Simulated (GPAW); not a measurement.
NbB2:

```
Nb B
1.0
     3.08600    0.00000    0.00000
    -1.54300    2.67255    0.00000
     0.00000    0.00000    3.30600
Nb B
1 2
Direct
  0.00000 0.00000 0.00000
  0.66667 0.33333 0.50000
  0.33333 0.66667 0.50000
```

| Quantity | Value |
| --- | --- |
| Program | GPAW 26.7.0 |
| Task | relaxation of cell and atoms |
| Functional | BLYP |
| Potentials or basis | PAW data sets generated in the run's folder for this functional |
| Cutoff | 800 eV |
| Basis | pw |
| k mesh | 10 × 10 × 8 |
| Occupations | fermi-dirac, width 0.05 eV |
| Spin | no spin polarisation |

At the start: pressure 13.2 GPa; volume 9.09 Å³/atom.

Question: How do energy, volume and symmetry change on relaxing?

Answer: Over 8 steps the energy falls by 20.1 meV/atom and the volume is 9.53 Å³/atom (+4.9 %); space group P6/mmm (No. 191, to 0.05 Å).

Step by step:
```tsv
step	energy change (eV)	largest force (eV/Å)	pressure (GPa)	volume (Å³)
1	0.0000	0.0000	13.24	27.27
2	-0.0221	0.0000	9.93	27.56
3	-0.0553	0.0000	0.18	28.53
4	-0.0560	0.0000	-0.32	28.59
5	-0.0581	0.0000	-1.20	28.70
6	-0.0596	0.0000	-1.21	28.72
7	-0.0602	0.0000	-0.53	28.65
8	-0.0602	0.0000	-0.08	28.60
```

Final structure:
```
CELL_PARAMETERS angstrom
3.10971 0.00000 0.00000
-1.55485 2.69309 0.00000
0.00000 0.00000 3.41563
ATOMIC_POSITIONS crystal
Nb 0.00000 0.00000 0.00000
B 0.66667 0.33333 0.50000
B 0.33333 0.66667 0.50000
```

Caveat: the real-space grid changes only in steps as the cell moves.

Run time: the BLYP cell relaxation behind this (3 atoms in its input) took 4.3 min of wall time on one thread of Arm Neoverse V1. The host was shared, so the time is rough.
